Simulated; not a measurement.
The system is Ge2Mo.

```xyz
3
Lattice="-1.6601 1.6601 4.0932 1.6601 -1.6601 4.0932 1.6601 1.6601 -4.0932" Properties=species:S:1:pos:R:3 pbc="T T T"
Mo    0.0000    0.0000    0.0000
Ge    0.0000    0.0000    2.7697
Ge    0.0000    0.0000    5.4167
```

The cell comes from a database or a generator and needn't be the stable form of this composition.

Base run:

```yaml
Program: an electronic-structure code
Functional: LDA
Potentials_or_basis: built-in PAW
Cutoff: "420 eV (not typed: the program's choice for these potentials)"
k_mesh: 11 × 11 × 11
Occupations: fermi-dirac, width 0.05 eV
Spin: no spin polarisation
Hubbard_terms: Mo d U = 6 eV
```

Its results: band gap on the k mesh none (metal or under the smearing width); pressure -5.9 GPa; largest force 0.410 eV/Å.

Problem. The run is repeated on the same cell with these changes: hubbard terms from Mo d U = 6 eV to Mo d U = 4 eV. What comes out?

Solution. Band gap on the k mesh none (metal or under the smearing width); pressure -6.5 GPa; largest force 0.260 eV/Å.

Caveats: U without spin polarisation on a metal has little footing; the PAW data sets come from PBE, with cores solved anew for the run's functional, which leaves a small shift of forces and pressure; the U is typed as a test and isn't derived for this compound.

Run times: of two timed runs behind this (LDA+U band structure; inputs of 3 atoms), the shorter took 5.7 s of wall time and the longer 6.7 s, on 2 threads of Intel Xeon 6975P-C (Granite Rapids). Launch command: `dft run input.yaml --threads 2 --pin off --max-ram 5632MiB --backend cpu --events-out ev --progress --plain --runs-dir out`. The hosts were shared, so the times are rough. The program was a development build.
